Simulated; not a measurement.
## Polymorphs of Cs2P3

Computed with DFT PBE, scalar-relativistic, plane waves, PAW. Settings: cutoff 420 eV, Γ-centred meshes no coarser than 0.19 Å⁻¹ for metals and 0.3 Å⁻¹ for insulators (2π included), Gaussian smearing.

These are static lattice energies at zero pressure. The comparison covers the computed candidates alone. The k mesh leaves about 4 meV/atom of noise in metals. No run is spin-polarised.

```csv
#,started from,space group,atoms,V (Å³/atom),ΔE (meV/atom),gap on mesh (eV)
1,database cell,Fmmm (No. 69),10,37.2,0,0.84
2,"sites of a reported Ni3S2 cell, changed",R32 (No. 155),5,44.2,236,0.00
3,"tetradymite type, changed",R-3m (No. 166),5,33.2,672,0.00
4,"sites of a reported Ga3Ni2 cell, changed",P-3m1 (No. 164),5,30.7,674,0.00
5,"sites of a reported Th3Ga2 cell, changed",P4/mbm (No. 127),10,39.1,759,0.00
```

The lowest structure: Space group Fmmm (No. 69), orthorhombic, a = 9.576 Å, b = 10.154 Å, c = 15.323 Å. Cs on Wyckoff site f (2 atoms of the primitive cell) is coordinated by 8 P at 3.77–3.86 Å; around Cs on Wyckoff site h (2 atoms of the primitive cell) lie 6 P at 3.59 Å and 4 P at 3.82 Å; P on Wyckoff site n (4 atoms of the primitive cell) has 2 P at 2.17 Å; P on Wyckoff site i (2 atoms of the primitive cell) is coordinated by 2 P at 2.17 Å. Its energy against the elements is -0.504 eV/atom. Formation energies are uncorrected and refer to the lowest elemental structures computed at the same level.

```cif
data_structure
_symmetry_space_group_name_H-M 'Fmmm'
_symmetry_Int_Tables_number 69
_cell_length_a 9.5764
_cell_length_b 10.1536
_cell_length_c 15.3234
_cell_angle_alpha 90.000
_cell_angle_beta 90.000
_cell_angle_gamma 90.000
_cell_volume 1489.96
loop_
_atom_site_label
_atom_site_type_symbol
_atom_site_symmetry_multiplicity
_atom_site_Wyckoff_symbol
_atom_site_fract_x
_atom_site_fract_y
_atom_site_fract_z
_atom_site_occupancy
Cs1 Cs 8 f 0.75000 0.75000 0.25000 1
Cs2 Cs 8 h 0.50000 0.21874 0.00000 1
P1 P 16 n 0.69604 0.00000 0.42917 1
P2 P 8 i 0.50000 0.00000 0.35763 1
```

The second: Space group R32 (No. 155), trigonal, a = 7.819 Å, c = 12.523 Å. Around Cs lie 6 P at 3.57–3.58 Å; around P lie 2 P at 2.19 Å.

Problem. Which structure would take over first under pressure, if all were incompressible?

Solution. Number 4, P-3m1 (No. 164), has the least ΔE/ΔV: 674 meV/atom over 37.25 − 30.67 Å³/atom, about 16 GPa. This crude estimate ignores compression.

Cost: 9 of the runs behind this needed 4.6 s to 7.2 min of wall time each (median 2.5 min), on one thread of various Arm Neoverse and Intel Xeon processors (where recorded). Launch command of the longest: `dft run input.yaml --threads 1 --pin off --max-ram 2560MiB --backend cpu --events-out ev --progress --plain --runs-dir out`. Some hosts were shared with other jobs. The program was a development build.
